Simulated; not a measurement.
# LaMgTl, a database entry at a rescaled volume

```
La Mg Tl
1.0
     7.79145    0.00000    0.00000
    -3.89572    6.74759    0.00000
     0.00000    0.00000    4.76522
La Mg Tl
3 3 3
Cartesian
  3.3015 0.0000 0.0000
  2.2450 3.8884 0.0000
  -1.6508 2.8592 0.0000
  5.8841 0.0000 2.3826
  0.9537 1.6518 2.3826
  -2.9421 5.0958 2.3826
  0.0000 0.0000 0.0000
  3.8961 2.2490 2.3826
  -0.0004 4.4986 2.3826
```

Single point with PBE, no spin polarisation. Cutoff 420 eV, PAW datasets, 5×5×7 Γ-centred k mesh, fermi-dirac filling (width 0.1 eV).

Charges: Bader charges in e: La +1.16, Mg +1.12, Tl -2.53 to -2.15. In the mean La gives up most and Tl takes most.
Forces: The largest is on Mg4 (and as large on other atoms): 0.11 eV/Å, components (0.11, 0.00, 0.00). It makes 131° with the line to a nearest neighbour, Tl8 at 3.00 Å.
Formation energy: -0.37 eV an atom against the elements' usual phases (free molecules for gases, crystals otherwise, with no correction for O₂ or N₂), so it is bound against them; other compounds may still compete. Relaxing would lower it.
Stress: The pressure is 2.1 GPa (compression positive), so with the atoms held at these fractions the cell would first expand.
Electronic structure: It is a metal, with about 2.1 states/eV a cell as the mean within 0.25 eV of the Fermi level, mostly La d (52 %) and Tl p (29 %).

Origin: a database entry at a rescaled volume. Caveats: f levels without a U or exact exchange are poorly placed.

The run behind this (9 atoms in its input) took 2.7 min on one thread (processor not recorded). The program was a development build.
